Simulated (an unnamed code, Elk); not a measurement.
# Deep levels in MgAu

```xyz
2
Lattice="3.2590 0.0000 0.0000 0.0000 3.2590 0.0000 0.0000 0.0000 3.2590" Properties=species:S:1:pos:R:3 pbc="T T T"
Mg    1.6295    1.6295    1.6295
Au    0.0000    0.0000    0.0000
```

Atom numbers follow the list: Mg1, Au2.

The cell is COD entry 9008804, as deposited and not checked against the literature; nothing was relaxed.

Computed with DFT, PBE, all-electron APW+lo, Dirac cores, scalar-relativistic bands in Elk 11.2.3 with local patches.

Numerical set-up: a Γ-centred 10×10×10 k mesh, Fermi–Dirac smearing of 0.0544 eV, R·Kmax = 8 on the mean sphere radius, lmax = 10, no spin polarisation; Elk's stock basis has no local orbital for empty d or f shells, so empty levels can lie too high; the unnamed code's LAPW agrees with Elk's plain run of this crystal in finding no gap (where the two part, Elk's levels and gaps are left out).

Levels are Kohn–Sham eigenvalues in eV below the Fermi level. Cores are solved by the Dirac equation on point nuclei, without Breit or QED terms; the bands are scalar-relativistic. These are initial-state values: measured binding energies are usually larger (except deep s levels of the heaviest atoms), while splittings and shifts carry over better.

Mg1 (sphere radius 2.16 bohr, 10.49 e inside): 1s 1255.44

(1) List the core levels of Au2.

(2) What are the spin–orbit splittings of the core shells of Au2?

Shifts from these values (positive: deeper below the Fermi level) under changes of the run:

```tsv
change	Mg1 1s (eV)	Au2 1s (eV)	Au2 5s (eV)
functional LDA	-6.42	-64.95	?
functional PBEsol	?	-28.35	+0.02
volume scaled by 0.95	-0.09	+0.17	+0.19
```

(3) Give the missing entry: row "functional LDA", column "Au2 5s (eV)".

(4) Give the missing entry: row "functional PBEsol", column "Mg1 1s (eV)".

Results:

(1) 1s 80656.3, 2s 14218.4, 2p1/2 13632.4, 2p3/2 11796.4, 3s 3354.5, 3p1/2 3091.5, 3p3/2 2686.3, 3d3/2 2250.7, 3d5/2 2163.7, 4s 726.81, 4p1/2 614.70, 4p3/2 517.53, 4d3/2 334.38, 4d5/2 316.28, 5s 106.20.

(2) 2p 1836.0 eV, 3p 405.2 eV, 3d 87.0 eV, 4p 97.2 eV, 4d 18.1 eV.

(3) +0.10.

(4) -3.16.

Wall-clock with 2 atoms in the input: unnamed code, 53 s, on one thread of Intel Xeon Platinum 8259CL (Skylake/Cascade Lake), where recorded. Time covers all that its run computed. The unnamed code was a development build.
